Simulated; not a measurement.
The system is BaTiO3.

```
Ba Ti O
1.0
     2.82767   -4.89766    0.00000
     5.65534    0.00000    0.00000
     2.82767   -1.63255    4.63546
Ba Ti O
2 2 6
Direct
  0.91779 0.96775 0.97384
  0.57743 0.65456 0.34893
  0.85544 0.70465 0.78241
  0.22545 0.19420 0.34593
  0.10784 0.46592 0.94252
  0.52682 0.06235 0.36076
  0.62665 0.39895 0.01957
  0.86137 0.04878 0.56098
  0.50458 0.98890 0.05292
  0.81793 0.53523 0.54825
```

Base run:

```yaml
Program: an electronic-structure code
Functional: PBE
Potentials_or_basis: built-in PAW
Cutoff: 350 eV
Density_cutoff: 1400 eV
k_mesh: 6 × 6 × 6
Occupations: fermi-dirac, width 0.05 eV
Spin: no spin polarisation
```

Its results: band gap on the k mesh 0.37 eV, indirect (least direct gap 0.44 eV); pressure 64.7 GPa; largest force 20.277 eV/Å.

**Question.** The run is repeated on the same cell with these changes: functional from PBE to PBEsol; cutoff from 350 eV to 420 eV (not typed: the program's choice for these potentials); hubbard terms from none to Ti d U = 1 eV; hubbard projectors from none to ortho-atomic (the default). What comes out?

**Answer.** Band gap on the k mesh 0.44 eV, indirect (least direct gap 0.51 eV); pressure 58.7 GPa; largest force 19.733 eV/Å.

Several settings changed at once, so the effect can't be laid on one alone.

Caveats: the pressure on the cell as given is tens of GPa; spin-orbit coupling is left out, which moves the levels of the heavy elements; forces of over 1 eV/Å show positions far from the minimum, so gaps and moduli don't describe the material at rest; the pressure holds a Pulay correction of +5.7 GPa for the finite cutoff (some runs); the cutoff lies under the one recommended for these potentials (some runs); the PAW data sets come from PBE, with cores solved anew for the run's functional, which leaves a small shift of forces and pressure (some runs).

Wall-clock times with 10 atoms in the input: PBE single point, 20 s; PBEsol+U band structure, 85 s. They ran on 4 threads of Arm Neoverse V1. Launch command: `dft run input.yaml --threads 4 --pin off --max-ram 11264MiB --backend cpu --events-out ev --progress --plain --runs-dir out`. The times give a sense of scale, and aren't a controlled comparison. The hosts were shared with other jobs. The program was a development build.
